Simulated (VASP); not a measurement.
# CsBr (Pm-3m) in VASP: a series of runs

The runs below take CsBr through relaxation of cell and atoms, with HSE06, r2SCAN, MS2, r2SCAN+D3(BJ).

Program: VASP 6.6.1. These are calculated values, not measurements. Logs are shortened: lines on timing, memory, paths and dates and some standing lists are left out, and cuts for length are marked.

**1. The crystal as given**

The structure is cubic, space group Pm-3m (No. 221). Conventional cell: a = 4.326 Å, b = 4.326 Å, c = 4.326 Å, α = 90.00°, β = 90.00°, γ = 90.00°. Around Cs (site symmetry m-3m) lie 8 Br at 3.75 Å. Br (site symmetry m-3m) has 8 Cs at 3.75 Å as nearest neighbours.

The cell comes from a database or a generator and needn't be the stable form of this composition.

**2. Relaxation of cell and atoms, HSE06**

POSCAR reads:

```
CsBr
1.0
    4.3256222200      0.0000000000      0.0000000000
    0.0000000000      4.3256222200      0.0000000000
    0.0000000000      0.0000000000      4.3256222200
Cs Br
1 1
Direct
    0.0000000000      0.0000000000      0.0000000000
    0.5000000000      0.5000000000      0.5000000000
```

INCAR.step1 reads:

```
SYSTEM = CsBr
PREC     = Accurate       ! precision mode
ENCUT    = 600            ! plane-wave cutoff, eV
EDIFF    = 1E-5           ! SCF threshold, eV
ISMEAR   = 0              ! smearing method
SIGMA    = 0.02           ! smearing width, eV
LREAL    = .False.        ! projectors in reciprocal space
LASPH    = .True.         ! aspherical terms in the spheres
NELM     = 100            ! most SCF steps
ALGO     = Normal         ! electronic algorithm
LWAVE    = .True.         ! write WAVECAR
LCHARG   = .False.        ! write CHGCAR
GGA      = PE             ! functional
KPAR     = 4
```

INCAR.step2 reads:

```
SYSTEM = CsBr
PREC     = Accurate       ! precision mode
ENCUT    = 600            ! plane-wave cutoff, eV
EDIFF    = 1E-6           ! SCF threshold, eV
ISMEAR   = 0              ! smearing method
SIGMA    = 0.02           ! smearing width, eV
LREAL    = .False.        ! projectors in reciprocal space
LASPH    = .True.         ! aspherical terms in the spheres
NELM     = 100            ! most SCF steps
ALGO     = Normal         ! electronic algorithm
ISIF     = 3              ! what is computed and relaxed
LWAVE    = .False.        ! write WAVECAR
LCHARG   = .False.        ! write CHGCAR
GGA      = PE             ! functional
LHFCALC  = .True.         ! exact exchange
HFSCREEN = 0.2            ! screening, 1/A
PRECFOCK = Fast         
IBRION   = 2              ! ionic algorithm
NSW      = 60             ! ionic steps
EDIFFG   = -0.005         ! ionic threshold
ISTART   = 1            
KPAR     = 4
```

KPOINTS reads:

```
regular mesh
0
Gamma
  4 4 4
  0 0 0
```

Potentials or basis: VASP PAW PBE potentials, release 64 (Cs_sv, Br).

Launch:

```sh
$ cat potpaw_PBE.64/Cs_sv/POTCAR potpaw_PBE.64/Br/POTCAR > POTCAR
$ cp INCAR.step1 INCAR
$ mpirun -np 4 vasp_std > vasp.out
$ cp INCAR.step2 INCAR
$ mpirun -np 4 vasp_std > vasp.out
```

OUTCAR:

```text
SYSTEM = CsBr
   PREC = Accurate
   ENCUT = 600
   EDIFF = 1E-6
   ISMEAR = 0
   LREAL = .False.
   LASPH = .True.
   NELM = 100
   ISIF = 3
   GGA = PE
   LHFCALC = .True.
   HFSCREEN = 0.2
   PRECFOCK = Fast
   IBRION = 2
   NSW = 60
   EDIFFG = -0.005
   ISTART = 1

 ion  position               nearest neighbor table
   1  0.000  0.000  0.000-
   2  0.500  0.500  0.500-

  LATTYP: Found a simple cubic cell.
 ALAT       =     4.3256222200

  Lattice vectors:

 A1 = (   4.3256222200,   0.0000000000,   0.0000000000)
 A2 = (   0.0000000000,   4.3256222200,   0.0000000000)
 A3 = (   0.0000000000,   0.0000000000,   4.3256222200)

Analysis of symmetry for initial positions (statically):
=====================================================================
 Subroutine PRICEL returns:
 Original cell was already a primitive cell.

 Routine SETGRP: Setting up the symmetry group for a
 simple cubic supercell.

 Subroutine GETGRP returns: Found 48 space group operations
 (whereof 48 operations were pure point group operations)
 out of a pool of 48 trial point group operations.

The static configuration has the point symmetry O_h .

Analysis of symmetry for dynamics (positions and initial velocities):
=====================================================================
 Subroutine PRICEL returns:
 Original cell was already a primitive cell.

 Routine SETGRP: Setting up the symmetry group for a
 simple cubic supercell.

 Subroutine GETGRP returns: Found 48 space group operations
 (whereof 48 operations were pure point group operations)
 out of a pool of 48 trial point group operations.

The dynamic configuration has the point symmetry O_h .

 Subroutine INISYM returns: Found 48 space group operations
 (whereof 48 operations are pure point group operations),
 and found     1 'primitive' translations

----------------------------------------------------------------------------------------

                                     Primitive cell

  volume of cell :      80.9368

  direct lattice vectors                    reciprocal lattice vectors
     4.325622220  0.000000000  0.000000000     0.231180614  0.000000000  0.000000000
     0.000000000  4.325622220  0.000000000     0.000000000  0.231180614  0.000000000
     0.000000000  0.000000000  4.325622220     0.000000000  0.000000000  0.231180614

  length of vectors
     4.325622220  4.325622220  4.325622220     0.231180614  0.231180614  0.231180614

  position of ions in fractional coordinates (direct lattice)
     0.000000000  0.000000000  0.000000000
     0.500000000  0.500000000  0.500000000

  ion indices of the primitive-cell ions
   primitive index   ion index
                 1           1
                 2           2

----------------------------------------------------------------------------------------

 KPOINTS: regular mesh

Automatic generation of k-mesh.
 Grid dimensions read from file:
 generate k-points for:    4    4    4

 Generating k-lattice:

  Cartesian coordinates                     Fractional coordinates (reciprocal lattice)
     0.057795153  0.000000000  0.000000000     0.250000000  0.000000000  0.000000000
     0.000000000  0.057795153  0.000000000     0.000000000  0.250000000  0.000000000
     0.000000000  0.000000000  0.057795153     0.000000000  0.000000000  0.250000000

  Length of vectors
     0.057795153  0.057795153  0.057795153

  Shift w.r.t. Gamma in fractional coordinates (k-lattice)
     0.000000000  0.000000000  0.000000000

 Subroutine IBZKPT returns following result:
 ===========================================

 Found     10 irreducible k-points:

 Following reciprocal coordinates:
            Coordinates               Weight
  0.000000  0.000000  0.000000      1.000000
  0.250000  0.000000  0.000000      6.000000
  0.500000  0.000000  0.000000      3.000000
  0.250000  0.250000  0.000000     12.000000
  0.500000  0.250000  0.000000     12.000000
  0.500000  0.500000  0.000000      3.000000
  0.250000  0.250000  0.250000      8.000000
  0.500000  0.250000  0.250000     12.000000
  0.500000  0.500000  0.250000      6.000000
  0.500000  0.500000  0.500000      1.000000
   k-points           NKPTS =     10   k-points in BZ     NKDIM =     64   number of bands    NBANDS=     12
   number of dos      NEDOS =    301   number of ions     NIONS =      2
   total plane-waves  NPLWV =  46656
   dimension x,y,z NGX =    36 NGY =   36 NGZ =   36
   dimension x,y,z NGXF=    72 NGYF=   72 NGZF=   72
   ions per type =               1   1
   NGX,Y,Z   is equivalent  to a cutoff of  13.84, 13.84, 13.84 a.u.
   NGXF,Y,Z  is equivalent  to a cutoff of  27.67, 27.67, 27.67 a.u.
 SYSTEM =  CsBr
   PREC   = accura    normal or accurate (medium, high low for compatibility)
   ISTART =      1    job   : 0-new  1-cont  2-samecut
   ICHARG =      0    charge: 1-file 2-atom 10-const
   ISPIN  =      1    spin polarized calculation?
   LNONCOLLINEAR =      F non collinear calculations
   LSORBIT =      F    spin-orbit coupling
   LASPH  =      T    aspherical Exc in radial PAW
   ENCUT  =  600.0 eV  44.10 Ry    6.64 a.u.   8.64  8.64  8.64*2*pi/ulx,y,z
   NELM   =    100;   NELMIN=  2; NELMDL=  0     # of ELM steps
   EDIFF  = 0.1E-05   stopping-criterion for ELM
   LREAL  =      F    real-space projection
   EDIFFG = -.5E-02   stopping-criterion for IOM
   NSW    =     60    number of steps for IOM
   IBRION =      2    ionic relax: 0-MD 1-quasi-New 2-CG
   NFREE  =      1    steps in history (QN), initial steepest desc. (CG)
   ISIF   =      3    stress and relaxation
   ISYM   =      3    0-nonsym 1-usesym 2-fastsym
   POTIM  = 0.5000    time-step for ionic-motion
   TEBEG  =    0.0;   TEEND  =   0.0 temperature during run
   PSTRESS=    0.0 pullay stress
   NELECT =      16.0000    total number of electrons
   NUPDOWN=      -1.0000    fix difference up-down
   EMIN   =  10.00;   EMAX   =-10.00  energy-range for DOS
   EFERMI =   0.00;   METHOD = LEGACY
   ISMEAR =     0;   SIGMA  =   0.02  broadening in eV -4-tet -1-fermi 0-gaus
   EFERMI_NEDOS =   21; number of points for ismear=-14 and -15
   IALGO  =     38    algorithm
   IMIX   =      1    mixing-type and parameters
     AMIX     =   0.40;   BMIX     =  1.00
     AMIX_MAG =   1.60;   BMIX_MAG =  1.00
  volume/ion in A,a.u.               =      40.47       273.09
  Fermi-wavevector in a.u.,A,eV,Ry     =   0.953673  1.802181 12.374397  0.909493
  Thomas-Fermi vector in A             =   2.082350
   LORBIT       =      0    0 simple, 1 ext, 2 COOP (PROOUT), +10 PAW based schemes
   GGA     = PE    functional components
   LHFCALC =     T    Hartree Fock is set to
   PRECFOCK=fast      Normal, Fast or Accurate (Low or Medium for compatibility)
   ENCUT4O =  -1.0   cutoff for four orbital integrals eV
   NKREDX  =     1    reduce k-point grid by
   NKREDY  =     1    reduce k-point grid by
   NKREDZ  =     1    reduce k-point grid by
   AEXX    =    0.2500 exact exchange contribution
   HFSCREEN=    0.2000 screening length (either q_TF or 0.3 A-1)
   HFSCREENC=   0.2000 screening length for correlation (either q_TF or 0.3 A-1)
   ENCUTFOCK=  -1.0 apply spherical cutoff to Coloumb kernel
   IVDW    =     0    specifies the selected vdW correction
   LEPSILON=     F    determine dielectric tensor
   LRPA    =     F    only Hartree local field effects (RPA)
 conjugate gradient relaxation of ions
 non-spin polarized calculation
 Gauss-broadening in eV      SIGMA  =   0.02
  energy-cutoff  :      600.00
  volume of cell :       80.94
 maximum number of plane-waves:      2730
 NGX is ok and might be reduce to    36
  NGX = 20; NGY = 20; NGZ = 20

--------------------------------------- Ionic step        1  -------------------------------------------

 number of electron      16.0000003 magnetization

 Free energy of the ion-electron system (eV)
  ---------------------------------------------------
  ext. energy  EPLUGINS =         0.00000000
  ---------------------------------------------------
  free energy    TOTEN  =        -7.01391131 eV

  energy without entropy =       -7.01391131  energy(sigma->0) =       -7.01391131

------------------------ aborting loop because EDIFF is reached ----------------------------------------

  FORCE on cell =-STRESS in cart. coord.  units (eV):
  Direction    XX          YY          ZZ          XY          YZ          ZX
  --------------------------------------------------------------------------------------
  -------------------------------------------------------------------------------------
  Total        0.1604920      0.1604920      0.1604920     -0.0000000      0.0000000      0.0000000
  in kB        3.1770072      3.1770072      3.1770072     -0.0000000      0.0000000      0.0000000
  external PRESSURE =       3.1770072 kB  Pullay stress =       0.0000000 kB
[... 201 lines left out ...]
  energy  without entropy=       -7.0158004785  energy(sigma->0) =       -7.01580048

--------------------------------------- Ionic step        7  -------------------------------------------

 number of electron      16.0000004 magnetization

 Free energy of the ion-electron system (eV)
  ---------------------------------------------------
  ext. energy  EPLUGINS =         0.00000000
  ---------------------------------------------------
  free energy    TOTEN  =        -7.01580430 eV

  energy without entropy =       -7.01580430  energy(sigma->0) =       -7.01580430

 E-fermi :  -1.2200     XC(G=0):  -6.5608

 val. band max:       -1.3885407591   @ k =   0.5000   0.5000   0.0000
 cond. band min:       4.1157192359   @ k =   0.0000   0.0000   0.0000
 fundamental gap:      5.5042599950
 Fermi energy:        -1.2199602647

 k-point     1 :       0.0000    0.0000    0.0000
  band No.  band energies     occupation
      1     -22.5771      2.00000
      2     -14.7401      2.00000
      3      -8.1727      2.00000
      4      -8.1727      2.00000
      5      -8.1727      2.00000
      6      -1.4047      2.00000
      7      -1.4046      2.00000
      8      -1.4046      2.00000
      9       4.1157      0.00000
     10       4.7311      0.00000
     11       4.7311      0.00000
     12       8.9949      0.00000
[... 162 lines left out ...]
  FREE ENERGIE OF THE ION-ELECTRON SYSTEM (eV)
  ---------------------------------------------------
  free  energy   TOTEN  =        -7.0158043017 eV

  energy  without entropy=       -7.0158043017  energy(sigma->0) =       -7.01580430

 reached required accuracy - stopping structural energy minimisation
```

Run time: 5.7 min. Hardware: 4 MPI ranks of Intel Xeon Platinum 8488C (Sapphire Rapids), shared host; peak memory 0.32 GiB.

What came out:

| Property | Result |
| --- | --- |
| Free energy | -7.0158 eV |
| Relaxed volume | 41.41 Å³/atom |
| Relaxed cell | a = 4.359 Å, b = 4.359 Å, c = 4.359 Å, α = 90.00°, β = 90.00°, γ = 90.00° |
| Space group after relaxing (to 0.05 Å) | Pm-3m (No. 221) |
| Energy gained by relaxing | 0.9 meV/atom |
| Ionic steps | 7 |
| Pressure after relaxing | 0.0 GPa |
| Band gap on the k mesh | 5.50 eV, indirect (least direct gap 5.52 eV) |

Step by step:
| step | energy change (eV) | largest force (eV/Å) | pressure (GPa) | volume (Å³) |
| --- | --- | --- | --- | --- |
| 1 | 0.0000 | 0.0000 | 0.32 | 80.94 |
| 2 | -0.0014 | 0.0000 | 0.17 | 81.88 |
| 3 | -0.0018 | 0.0000 | -0.04 | 83.14 |
| 4 | -0.0019 | 0.0000 | -0.02 | 82.89 |
| 5 | -0.0018 | 0.0000 | 0.04 | 82.55 |
| 6 | -0.0019 | 0.0000 | 0.02 | 82.75 |
| 7 | -0.0019 | 0.0000 | 0.02 | 82.82 |

Final structure:
```xyz
2
Lattice="4.3588 0.0000 0.0000 0.0000 4.3588 0.0000 0.0000 0.0000 4.3588" Properties=species:S:1:pos:R:3 pbc="T T T"
Cs    0.0000    0.0000    0.0000
Br    2.1794    2.1794    2.1794
```

Caveat: the PAW data sets were made with another functional, which shifts forces and pressure a little; spin-orbit coupling is left out, which moves the levels of the heavy elements. A k mesh can miss the band edges.

(Part 1 of 2 ends here.)
